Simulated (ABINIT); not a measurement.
NdSb:

```
Nd Sb
1.0
     0.00000    3.16900    3.16900
     3.16900    0.00000    3.16900
     3.16900    3.16900    0.00000
Nd Sb
1 1
Direct
  0.00000 0.00000 0.00000
  0.50000 0.50000 0.50000
```

Base run:

| Quantity | Value |
| --- | --- |
| Program | ABINIT 10.8.3 (patched build) |
| Functional | LDA |
| Potentials or basis | JTH PAW LDA v2.0 |
| Cutoff | 680 eV |
| k mesh | 6 × 6 × 6 |
| Occupations | fermi-dirac, width 0.05 eV |
| Spin | collinear spin, ferromagnetic start |
| Starting moments | [3.0, 0.0] μB |

Its results: band gap on the k mesh none (metal or under the smearing width); pressure -2.9 GPa; net moment 3.11 μB per cell; site moments Nd +3.14; Sb -0.09 μB.

The run is repeated on the same cell with these changes: k mesh from 6 × 6 × 6 to 3 × 3 × 3. What comes out?

Band gap on the k mesh none (metal or under the smearing width); pressure -2.5 GPa; net moment 3.22 μB per cell; site moments Nd +3.19; Sb -0.08 μB.

Caveats: some runs use coarse meshes; the magnetic or orbital state may not be the lowest; spin-orbit coupling is left out, which moves the levels of the heavy elements; without U or exact exchange the f levels are misplaced, which can close gaps and shift moments and volumes.

Not every run made on this cell is shown here.

Of two timed runs behind this (LDA single point; inputs of 2 atoms), the shorter took 46 s of wall time and the longer 2.4 min, on one thread of Arm Neoverse V1. Launch command: `abinit run.abi > log 2>&1`. The hosts were shared with other jobs.
